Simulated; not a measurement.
NaBiF6: reading a single point

```xyz
8
Lattice="5.4279 0.0000 0.0000 -2.7139 4.7007 0.0000 0.0000 -3.1338 5.0163" Properties=species:S:1:pos:R:3 pbc="T T T"
Bi    0.0000    0.0000    0.0000
Na    2.7139   -1.5669    2.5081
F     1.5849    0.2538    1.2039
F    -1.0123    1.2457    1.2039
F     2.1413    3.2012    1.2039
F     1.1290    1.3131    3.8124
F     3.7262    0.3212    3.8124
F     0.5726   -1.6343    3.8124
```

Level: PBEsol, no spin polarisation; 420 eV; 6×6×6 Γ-centred mesh; gaussian occupations (width 0.1472 eV); the program, fixed geometry.

Which atom feels the largest force, and which way?

The largest is on F4 (and as large on other atoms): 0.36 eV/Å, components (0.05, 0.35, -0.01). It makes 122° with the line to a nearest neighbour, Bi1 at 2.01 Å.

What is the character of the valence top and the conduction bottom?

Within 0.7 eV of the edges, the states project mainly on F p (99 %) below the gap and on F p (58 %) and Bi s (35 %) above it.

Is there a gap, and of what kind?

The gap is 3.14 eV, indirect (the least direct gap found is 3.23 eV).

Is the cell too large or too small?

The pressure is 0.4 GPa (compression positive), so with the atoms held at these fractions the cell is close to zero pressure.

What do density and ELF say about some of the short contacts?

Bi–F at 2.01 Å: least valence density 0.82 e/Å³ and ELF 0.26 there. Na–F at 2.51 Å: least valence density 0.07 e/Å³ and ELF 0.01 there, a closed-shell (ionic or weak) contact. Both are smooth PAW fields, read partly inside the augmentation spheres.

Origin: a database entry at a rescaled volume. 

Cost: the run behind this (8 atoms in its input) took 61 s of wall time on one thread (processor not recorded). The program was a development build.
